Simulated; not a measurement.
A plane-wave DFT run (scalar-relativistic PAW potentials unless the input names others): input and command.

```yaml
crystal:
  lattice:
    - [5.3353007761, -7.03837e-05, 5.99012e-05]
    - [2.08417e-05, 5.3281578307, 0.0002317483]
    - [0.0001329213, 8.03912e-05, 3.2516625408]
  atoms:
    - { symbol: Zr, position: [0.2965849448, 0.2952372221, 3.24117e-05] }
    - { symbol: Zr, position: [0.7034308423, 0.7047794261, -2.75496e-05] }
    - { symbol: Zr, position: [0.7965826371, 0.2047756605, 0.5000009741] }
    - { symbol: Zr, position: [0.2034265621, 0.795233978, 0.4999951481] }
    - { symbol: "N", position: [-9.2042e-06, -8.3331e-06, -3.6432e-06] }
    - { symbol: "N", position: [0.499984218, 0.4999820464, 0.5000026591] }
basis:
  ecutwfc: 420
kpoints:
  mp_grid: { grid: [5, 5, 8] }
hamiltonian:
  xc: lda
scf:
  occupations: { method: gaussian, width: 0.15 }
  mixing: { preconditioner: ldos }
output:
  forces: true
  eigenvalues: true
  stress: true
```

```bash
dft run input.yaml --threads 2 --pin off --max-ram 5120MiB --backend cpu --events-out ev --progress --plain --runs-dir out
```

Abridged log:
```
Basis set: ecut = 420 eV, 1819 PW (Γ)
Bands: 35, of which v1, the nominal top of the filled ones, is band 29 counted from 1 (28 counted from 0)
Symmetry: 1 space group operations
k-points: 101 of 200 (time reversal used)
SCF iter   1: F=—  HF=-17066.135285 eV  |F-HF|=—  |Δ(HF+E_count)|=         —  Δρ=8.46e-3  dr2=3.41e-2  ethr=1.77e-3  ⟨swp⟩=4.4  Hψ=13593  notcnv=0
SCF iter   2: F=—  HF=-17066.129786 eV  |F-HF|=—  |Δ(HF+E_count)|=   5.50e-3  Δρ=3.54e-3  dr2=1.14e-2  ethr=5.88e-5  ⟨swp⟩=2.1  Hψ=5887  notcnv=0
SCF iter   3: F=—  HF=-17066.127514 eV  |F-HF|=—  |Δ(HF+E_count)|=   2.27e-3  Δρ=1.32e-3  dr2=1.48e-3  ethr=1.97e-5  ⟨swp⟩=2.0  Hψ=4708  notcnv=0
SCF iter   4: F=—  HF=-17066.127200 eV  |F-HF|=—  |Δ(HF+E_count)|=   3.14e-4  Δρ=2.76e-4  dr2=6.78e-5  ethr=2.56e-6  ⟨swp⟩=2.0  Hψ=4357  notcnv=0
SCF iter   5: F=—  HF=-17066.127184 eV  |F-HF|=—  |Δ(HF+E_count)|=   1.55e-5  Δρ=7.48e-5  dr2=4.87e-6  ethr=1.17e-7  ⟨swp⟩=3.0  Hψ=6970  notcnv=0
SCF iter   6: F=—  HF=-17066.127183 eV  |F-HF|=—  |Δ(HF+E_count)|=   9.97e-7  Δρ=1.23e-5  dr2=1.06e-7  ethr=8.40e-9  ⟨swp⟩=2.0  Hψ=4764  notcnv=0
SCF iter   7: F=-17066.127183 eV  HF=-17066.127183 eV  |F-HF|=1.36e-9  |Δ(HF+E_count)|=   3.03e-8  Δρ=2.85e-6  dr2=3.27e-9  ethr=1.72e-10  ⟨swp⟩=8.6  Hψ=12495  notcnv=0
SCF 1 converged in 7 iterations: F = -17066.127183 eV  dr2 = 3.27e-9
SCF converged after 7 iterations
Free energy (F): -17066.127183 eV
Harris-Foulkes:  -17066.127183 eV  (|F-HF|=1.36e-9)
Internal energy: -17066.086355 eV  (E = F + TS)
E sigma→0 (E₀):  -17066.106769 eV
Entropy (-TS):   -0.040828 eV (-6.805 meV/atom)
Fermi energy:    15.438790 eV
--- Forces (eV/Å), atoms counted from 1 ---
  atom   1  Zr    -0.00166013    -0.00086414    -0.00087959
  atom   2  Zr    -0.00035285    -0.00119224     0.00068057
  atom   3  Zr    -0.00100926    -0.00029776    -0.00007834
  atom   4  Zr     0.00062097    -0.00018278     0.00020376
  atom   5  N      0.00117950     0.00113062     0.00012511
  atom   6  N      0.00122180     0.00140636    -0.00005152
--- Stress (GPa, compression-positive) ---
       -0.081540       0.001300      -0.005978
        0.001300      -0.066324      -0.008247
       -0.005978      -0.008247       0.268451
  P = ⅓ Tr σ = 0.0402 GPa (0.402 kbar)
```

Apart from outputs, empty bands and the relaxation, which only the reference makes, the input differs from a reference run on usual settings in scf.mixing.preconditioner: not typed → "ldos"; kpoints.mp_grid.grid: [6, 6, 10] → [5, 5, 8]. The reference, at the same geometry, ended its own course with pressure 0.02 GPa, largest force 0.002 eV/Å, no gap on the mesh. This run converged in 7 SCF iterations with an energy at zero smearing 1.99 meV/atom above the reference's, pressure 0.04 GPa, largest force 0.002 eV/Å, no gap on the mesh. Its k mesh is looser than usual, and the result moved.

It took 9.3 s on 2 threads of Intel(R) Xeon(R) Platinum 8488C (Sapphire Rapids) (shared host), peak memory 0.55 GiB.